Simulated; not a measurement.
# YP: the cost of one run

Computed with an electronic-structure code (DFT PBE, scalar-relativistic, plane waves, PAW, unless a step's input says otherwise).

15 further runs of the same task are left out: 15 set aside as unsound or not needed.

### 1 The system as given

Symmetry: Fm-3m, No. 225, cubic system. The conventional cell has a = 5.670 Å, b = 5.670 Å, c = 5.670 Å, α = 90.00°, β = 90.00°, γ = 90.00°. Y (site symmetry m-3m) has 6 P at 2.84 Å as nearest neighbours. Around P (site symmetry m-3m) lie 6 Y at 2.84 Å.

As a file:

```
CELL_PARAMETERS angstrom
0.00000 2.83505 2.83505
2.83505 0.00000 2.83505
2.83505 2.83505 0.00000
ATOMIC_POSITIONS crystal
Y 0.50000 0.50000 0.50000
P 0.00000 0.00000 0.00000
```

This cell was relaxed beforehand with the same method: volume 22.79 Å³/atom, gap on the mesh none (metal).

### 2 The scan

The energy is mapped over volume and the cell's shape.

- volume per atom: 7 values from 20.05 to 25.52 Å³
- length along [111] over the lengths across it, relative to the cubic cell: 7 values from 0.886 to 1.128

Nothing else is relaxed (symmetry fixes all fractional coordinates). Energies count from the relaxed crystal. Points are written as (first, second).

### 3 The run at (21.88 Å³, 0.886)

Input file input.yaml:

```yaml
crystal:
  lattice:
    - [-0.2204921728, 2.6909361648, 2.6909361648]
    - [2.6909361648, -0.2204921728, 2.6909361648]
    - [2.6909361648, 2.6909361648, -0.2204921728]
  atoms:
    - { symbol: "Y", position: [0.5, 0.5, 0.5] }
    - { symbol: P, position: [0.0, 0.0, 0.0] }
basis:
  ecutwfc: 420
kpoints:
  mp_grid: { grid: [16, 16, 16] }
hamiltonian:
  xc: pbe
scf:
  occupations: { method: gaussian, width: 0.15 }
output:
  forces: true
  stress: true
  eigenvalues: true
  write_density: true
  write_potential: true
  elf: true
  volumetric_format: npy
```

On the command line:

```bash
$ dft run input.yaml --threads 1 --pin off --max-ram 2048MiB --backend cpu --events-out ev --progress --plain --runs-dir out
```

What time and memory should one allow on 1 thread of AMD EPYC 9R14 (Zen 4), shared host?

About 7.6 s, with a peak of 0.5 GiB.
